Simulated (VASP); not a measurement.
# HCl (I4/mmm) in VASP: a series of runs

The runs below take HCl through single point, with PBE+D3(BJ).

Everything below comes from runs of VASP 6.6.1. Logs are shortened: lines on timing, memory, paths and dates and some standing lists are left out, and cuts for length are marked.

### 1 The structure

Symmetry: I4/mmm, No. 139, tetragonal system. The conventional cell has a = 3.449 Å, b = 3.449 Å, c = 6.897 Å, α = 90.00°, β = 90.00°, γ = 90.00°. H (site symmetry 4/mmm) has 4 Cl at 2.44 Å as nearest neighbours. Cl (site symmetry 4/mmm) has 4 H at 2.44 Å as nearest neighbours.

### 2 Single point, PBE+D3(BJ)

Input file INCAR:

```
PREC = Accurate ; ENCUT = 520
EDIFF = 1E-7 ; ISMEAR = 0
SIGMA = 0.15 ; LREAL = F
LASPH = T ; NELM = 60
ALGO = Fast ; ISIF = 2
LWAVE = F ; LCHARG = F
GGA = PE ; IVDW = 12
NBANDS = 11
```

Input file KPOINTS:

```
regular mesh
0
Gamma
  16 16 16
```

Input file POSCAR:

```
HCl
1.0
    0.0000000000      2.4389580172      3.4486866364
    2.4389580172      0.0000000000      3.4486866364
    2.4389580172      2.4389580172      0.0000000000
H Cl
1 1
Direct
    0.0000000000      0.0000000000      0.0000000000
    0.5000000000      0.5000000000      0.5000000000
```

Potentials or basis: VASP PAW PBE potentials, release 64 (H, Cl).

Launch:

```sh
$ cat potpaw_PBE.64/H/POTCAR potpaw_PBE.64/Cl/POTCAR > POTCAR
$ mpirun -np 1 vasp_std > vasp.out
```

OUTCAR:

```text
PREC = Accurate
   ENCUT = 520
   EDIFF = 1E-7
   ISMEAR = 0
   LREAL = F
   LASPH = T
   NELM = 60
   ISIF = 2
   GGA = PE
   IVDW = 12
 IVDW          = 12

 ion  position               nearest neighbor table
   1  0.000  0.000  0.000-
   2  0.500  0.500  0.500-

  LATTYP: Found a body centered tetragonal cell.
 ALAT       =     3.4492075060
 C/A-ratio  =     1.9996979772

  Lattice vectors:

 A1 = (  -2.4389580172,   0.0000000000,   3.4486866364)
 A2 = (   2.4389580172,   0.0000000000,   3.4486866364)
 A3 = (   0.0000000000,   2.4389580172,  -3.4486866364)

Analysis of symmetry for initial positions (statically):
=====================================================================
 Subroutine PRICEL returns:
 Original cell was already a primitive cell.

 Routine SETGRP: Setting up the symmetry group for a
 body centered tetragonal supercell.

 Subroutine GETGRP returns: Found 16 space group operations
 (whereof 16 operations were pure point group operations)
 out of a pool of 16 trial point group operations.

The static configuration has the point symmetry D_4h.

Analysis of symmetry for dynamics (positions and initial velocities):
=====================================================================
 Subroutine PRICEL returns:
 Original cell was already a primitive cell.

 Routine SETGRP: Setting up the symmetry group for a
 body centered tetragonal supercell.

 Subroutine GETGRP returns: Found 16 space group operations
 (whereof 16 operations were pure point group operations)
 out of a pool of 16 trial point group operations.

The dynamic configuration has the point symmetry D_4h.

 Subroutine INISYM returns: Found 16 space group operations
 (whereof 16 operations are pure point group operations),
 and found     1 'primitive' translations

----------------------------------------------------------------------------------------

                                     Primitive cell

  volume of cell :      41.0291

  direct lattice vectors                    reciprocal lattice vectors
     0.000000000  2.438958017  3.448686636    -0.205005579  0.205005579  0.144982729
     2.438958017  0.000000000  3.448686636     0.205005579 -0.205005579  0.144982729
     2.438958017  2.438958017  0.000000000     0.205005579  0.205005579 -0.144982729

  length of vectors
     4.223973926  4.223973926  3.449207506     0.324152073  0.324152073  0.324152073

  position of ions in fractional coordinates (direct lattice)
     0.000000000  0.000000000  0.000000000
     0.500000000  0.500000000  0.500000000

  ion indices of the primitive-cell ions
   primitive index   ion index
                 1           1
                 2           2

----------------------------------------------------------------------------------------

 KPOINTS: regular mesh

Automatic generation of k-mesh.
 Grid dimensions read from file:
 generate k-points for:   16   16   16

 Generating k-lattice:

  Cartesian coordinates                     Fractional coordinates (reciprocal lattice)
    -0.012812849  0.012812849  0.009061421     0.062500000  0.000000000  0.000000000
     0.012812849 -0.012812849  0.009061421     0.000000000  0.062500000  0.000000000
     0.012812849  0.012812849 -0.009061421     0.000000000  0.000000000  0.062500000

  Length of vectors
     0.020259505  0.020259505  0.020259505

  Shift w.r.t. Gamma in fractional coordinates (k-lattice)
     0.000000000  0.000000000  0.000000000

 Subroutine IBZKPT returns following result:
 ===========================================

 Found    349 irreducible k-points:

 Following reciprocal coordinates:
            Coordinates               Weight
  0.000000  0.000000  0.000000      1.000000
  0.062500  0.000000  0.000000      8.000000
  0.125000  0.000000  0.000000      8.000000
  0.187500  0.000000  0.000000      8.000000
  0.250000  0.000000  0.000000      8.000000
  0.312500  0.000000  0.000000      8.000000
[... 16 lines left out ...]
 -0.125000  0.062500  0.000000      8.000000
 -0.062500  0.062500  0.000000      4.000000
 [... further k-points ...]
   k-points           NKPTS =    349   k-points in BZ     NKDIM =    349   number of bands    NBANDS=     11
   number of dos      NEDOS =    301   number of ions     NIONS =      2
   total plane-waves  NPLWV =  28672
   dimension x,y,z NGX =    32 NGY =   32 NGZ =   28
   dimension x,y,z NGXF=    64 NGYF=   64 NGZF=   56
   ions per type =               1   1
   NGX,Y,Z   is equivalent  to a cutoff of  12.59, 12.59, 13.50 a.u.
   NGXF,Y,Z  is equivalent  to a cutoff of  25.19, 25.19, 26.99 a.u.
 SYSTEM =  unknown system
   PREC   = accura    normal or accurate (medium, high low for compatibility)
   ISTART =      0    job   : 0-new  1-cont  2-samecut
   ICHARG =      2    charge: 1-file 2-atom 10-const
   ISPIN  =      1    spin polarized calculation?
   LNONCOLLINEAR =      F non collinear calculations
   LSORBIT =      F    spin-orbit coupling
   LASPH  =      T    aspherical Exc in radial PAW
   ENCUT  =  520.0 eV  38.22 Ry    6.18 a.u.   7.85  7.85  6.41*2*pi/ulx,y,z
   NELM   =     60;   NELMIN=  2; NELMDL= -5     # of ELM steps
   EDIFF  = 0.1E-06   stopping-criterion for ELM
   LREAL  =      F    real-space projection
   EDIFFG = 0.1E-05   stopping-criterion for IOM
   NSW    =      0    number of steps for IOM
   IBRION =     -1    ionic relax: 0-MD 1-quasi-New 2-CG
   NFREE  =      0    steps in history (QN), initial steepest desc. (CG)
   ISIF   =      2    stress and relaxation
   ISYM   =      2    0-nonsym 1-usesym 2-fastsym
   POTIM  = 0.5000    time-step for ionic-motion
   TEBEG  =    0.0;   TEEND  =   0.0 temperature during run
   PSTRESS=    0.0 pullay stress
   NELECT =       8.0000    total number of electrons
   NUPDOWN=      -1.0000    fix difference up-down
   EMIN   =  10.00;   EMAX   =-10.00  energy-range for DOS
   EFERMI =   0.00;   METHOD = LEGACY
   ISMEAR =     0;   SIGMA  =   0.15  broadening in eV -4-tet -1-fermi 0-gaus
   EFERMI_NEDOS =   21; number of points for ismear=-14 and -15
   IALGO  =     68    algorithm
   IMIX   =      4    mixing-type and parameters
     AMIX     =   0.40;   BMIX     =  1.00
     AMIX_MAG =   1.60;   BMIX_MAG =  1.00
  volume/ion in A,a.u.               =      20.51       138.44
  Fermi-wavevector in a.u.,A,eV,Ry     =   0.949308  1.793933 12.261388  0.901187
  Thomas-Fermi vector in A             =   2.077579
   LORBIT       =      0    0 simple, 1 ext, 2 COOP (PROOUT), +10 PAW based schemes
   GGA     = PE    functional components
   LHFCALC =     F    Hartree Fock is set to
   AEXX    =    0.0000 exact exchange contribution
   IVDW    =    12    specifies the selected vdW correction
   LEPSILON=     F    determine dielectric tensor
   LRPA    =     F    only Hartree local field effects (RPA)
 non-spin polarized calculation
 RMM-DIIS sequential band-by-band and
 Gauss-broadening in eV      SIGMA  =   0.15
  energy-cutoff  :      520.00
  volume of cell :       41.03
 maximum number of plane-waves:      1152
   NGX = 15   NGY = 15   NGZ = 13

 number of electron       7.9999999 magnetization

 Free energy of the ion-electron system (eV)
  ---------------------------------------------------
  ext. energy  EPLUGINS =         0.00000000
  ---------------------------------------------------
  free energy    TOTEN  =        -3.36296516 eV

  energy without entropy =       -3.35609942  energy(sigma->0) =       -3.35953229

 E-fermi :  -2.1355     XC(G=0):  -7.4337

 val. band max:       -2.1428257060   @ k =   0.0000   0.0000   0.0000
 cond. band min:      -2.1350273779   @ k =  -0.3125   0.1875   0.5000
 fundamental gap:      0.0077983282
 Fermi energy:        -2.1354843122

 k-point     1 :       0.0000    0.0000    0.0000
  band No.  band energies     occupation
      1     -15.5858      2.00000
      2      -2.5465      1.99989
      3      -2.4011      1.98772
      4      -2.4011      1.98772
      5      -2.1428      1.05518
      6       6.8176      0.00000
      7       9.2521      0.00000
      8      11.9195      0.00000
      9      11.9195      0.00000
     10      12.2490      0.00000
     11      14.3316      0.00000

 k-point     2 :       0.0625    0.0000    0.0000
  band No.  band energies     occupation
      1     -15.5693      2.00000
      2      -2.9409      2.00000
      3      -2.5529      1.99992
      4      -2.3939      1.98516
      5      -1.6274      0.00000
      6       6.8509      0.00000
      7       9.3151      0.00000
      8      11.2047      0.00000
      9      11.9731      0.00000
     10      12.8683      0.00000
     11      13.9820      0.00000

 k-point     3 :       0.1250    0.0000    0.0000
  band No.  band energies     occupation
      1     -15.5216      2.00000
      2      -3.5836      2.00000
      3      -2.5828      1.99998
      4      -2.3733      1.97503
      5      -1.0409      0.00000
      6       6.9225      0.00000
      7       9.4479      0.00000
      8      10.4437      0.00000
      9      12.1166      0.00000
     10      13.2184      0.00000
     11      13.4949      0.00000

 k-point     4 :       0.1875    0.0000    0.0000
  band No.  band energies     occupation
      1     -15.4483      2.00000
      2      -4.2004      2.00000
      3      -2.6251      2.00000
      4      -2.3419      1.94841
      5      -0.5046      0.00000
      6       6.9398      0.00000
      7       9.4906      0.00000
      8       9.9566      0.00000
      9      12.1665      0.00000
     10      12.8515      0.00000
     11      12.9985      0.00000

 k-point     5 :       0.2500    0.0000    0.0000
  band No.  band energies     occupation
      1     -15.3588      2.00000
      2      -4.7601      2.00000
      3      -2.6725      2.00000
      4      -2.3042      1.88830
      5      -0.0321      0.00000
      6       6.7882      0.00000
      7       9.4183      0.00000
      8       9.7594      0.00000
      9      11.6676      0.00000
     10      13.0012      0.00000
     11      13.2310      0.00000
[... 211 lines left out ...]
 k-point    21 :      -0.2500    0.0625    0.0000
  band No.  band energies     occupation
      1     -15.2805      2.00000
      2      -5.2092      2.00000
      3      -2.6344      2.00000
      4      -2.2523      1.72928
      5       0.3594      0.00000
      6       6.8320      0.00000
      7       8.9125      0.00000
      8       9.4197      0.00000
      9      11.1649      0.00000
     10      13.0756      0.00000
     11      13.9519      0.00000

 k-point    22 :      -0.1875    0.0625    0.0000
  band No.  band energies     occupation
      1     -15.3731      2.00000
      2      -4.7340      2.00000
      3      -2.5852      1.99998
      4      -2.2911      1.85764
      5      -0.0430      0.00000
      6       7.1049      0.00000
      7       8.9878      0.00000
      8       9.5379      0.00000
      9      11.7616      0.00000
     10      12.6649      0.00000
     11      13.2590      0.00000

 k-point    23 :      -0.1250    0.0625    0.0000
  band No.  band energies     occupation
      1     -15.4595      2.00000
      2      -4.1759      2.00000
      3      -2.5522      1.99991
      4      -2.3314      1.93528
      5      -0.5187      0.00000
      6       7.0999      0.00000
      7       9.4298      0.00000
      8       9.6445      0.00000
      9      12.2422      0.00000
     10      12.6085      0.00000
     11      13.0385      0.00000

 k-point    24 :      -0.0625    0.0625    0.0000
  band No.  band energies     occupation
      1     -15.5278      2.00000
      2      -3.5644      2.00000
      3      -2.5420      1.99987
      4      -2.3674      1.97120
      5      -1.0537      0.00000
      6       6.9615      0.00000
      7       9.5107      0.00000
      8      10.2433      0.00000
      9      12.0735      0.00000
     10      13.3614      0.00000
     11      13.3705      0.00000

 [... further k-points ...]

------------------------ aborting loop because EDIFF is reached ----------------------------------------

 Edisp (eV)   -0.19808

 E8    (eV) :    -0.0580

  FORCE on cell =-STRESS in cart. coord.  units (eV):
  Direction    XX          YY          ZZ          XY          YZ          ZX
  --------------------------------------------------------------------------------------
  -------------------------------------------------------------------------------------
  Total      -3.41144    -3.41144    -0.37712     0.00000     0.00000    -0.00000
  in kB    -133.21595  -133.21595   -14.72640     0.00000     0.00000    -0.00000
  external pressure =      -93.72 kB  Pullay stress =        0.00 kB

 VOLUME and BASIS-vectors are now :
 -----------------------------------------------------------------------------
  energy-cutoff  :      520.00
  volume of cell :       41.03
      direct lattice vectors                 reciprocal lattice vectors
     0.000000000  2.438958017  3.448686636    -0.205005579  0.205005579  0.144982729
     2.438958017  0.000000000  3.448686636     0.205005579 -0.205005579  0.144982729
     2.438958017  2.438958017  0.000000000     0.205005579  0.205005579 -0.144982729

 POSITION                                       TOTAL-FORCE (eV/Angst)
 -----------------------------------------------------------------------------------
      0.00000      0.00000      0.00000         0.000000      0.000000     -0.000000
      2.43896      2.43896      3.44869        -0.000000     -0.000000      0.000000
 -----------------------------------------------------------------------------------
    total drift:                               -0.000000     -0.000000      0.000000

  FREE ENERGIE OF THE ION-ELECTRON SYSTEM (eV)
  ---------------------------------------------------
  free  energy   TOTEN  =        -3.5610435205 eV

  energy  without entropy=       -3.5541777760  energy(sigma->0) =       -3.55761065
```

Run time: 2.2 min. Hardware: 1 thread of Intel Xeon Platinum 8559C (Emerald Rapids), shared host; peak memory 0.28 GiB.

Results:

```yaml
Free_energy: -3.5610 eV
Pressure: -9.4 GPa
Band_gap_on_the_k_mesh: none (metal or under the smearing width)
Dispersion_energy_per_atom: -0.099 eV
```

Caveat: pairwise dispersion overbinds metals, which lowers pressure and volume.

(Continued in part 2 of 2.)
